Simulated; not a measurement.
The system is CaSb2.

```
Sb Ca
1.0
     4.69673    0.00000    0.00000
     0.00000    4.27080    0.00000
    -2.02930    0.00000    8.76930
Sb Ca
4 2
Direct
  0.95001 0.75000 0.38303
  0.04999 0.25000 0.61697
  0.19961 0.75000 0.98053
  0.80039 0.25000 0.01947
  0.59071 0.75000 0.71222
  0.40929 0.25000 0.28778
```

The cell is a database's computed one.

- Program: an electronic-structure code
- Task: relaxation of cell and atoms
- Functional: LDA
- Potentials or basis: built-in PAW
- Cutoff: 420 eV (not typed: the program's choice for these potentials)
- k mesh: 6 × 6 × 3
- Occupations: fermi-dirac, width 0.05 eV
- Spin: no spin polarisation

At the start: volume 29.32 Å³/atom.

Problem. Where does the relaxation end?

Solution. It ends after 9 steps and the volume is 26.22 Å³/atom (-10.6 %); space group Cmcm (No. 63, to 0.05 Å).

The path:
| step | energy change (eV) | largest force (eV/Å) | volume (Å³) |
| --- | --- | --- | --- |
| 1 | 0.0000 | 0.1804 | 175.90 |
| 2 | -0.2015 | 0.3084 | 156.75 |
| 3 | -0.2456 | 0.1677 | 158.78 |
| 4 | -0.2505 | 0.3277 | 157.42 |
| 5 | -0.2668 | 0.1349 | 156.86 |
| 6 | -0.2699 | 0.0187 | 157.22 |
| 7 | -0.2703 | 0.0085 | 157.29 |
| 8 | -0.2704 | 0.0029 | 157.33 |
| 9 | -0.2675 | 0.0029 | 157.33 |

Final structure:
```
Sb Ca
1.0
     4.48286    0.00000   -0.08060
     0.00000    4.23888    0.00000
    -2.08738    0.00000    8.31696
Sb Ca
4 2
Cartesian
  3.4120 3.1792 3.0577
  -1.0165 1.0597 5.1787
  -0.9693 3.1792 8.1952
  3.3648 1.0597 0.0412
  1.2322 3.1792 5.8148
  1.1633 1.0597 2.4215
```

Caveat: the plane-wave basis is chosen anew once the cell has moved, so the energies of steps on either side of that aren't comparable; the PAW data sets come from PBE, with cores solved anew for the run's functional, which leaves a small shift of forces and pressure.

Timing: the LDA cell relaxation behind this (6 atoms in its input) took 33 s of wall time on 2 threads of Intel Xeon 6975P-C (Granite Rapids), with a peak memory of 0.64 GiB. Launch command: `dft run input.yaml --threads 2 --pin off --max-ram 5632MiB --backend cpu --events-out ev --progress --plain --runs-dir out`. The host was shared, so the time is rough. The program was a development build.
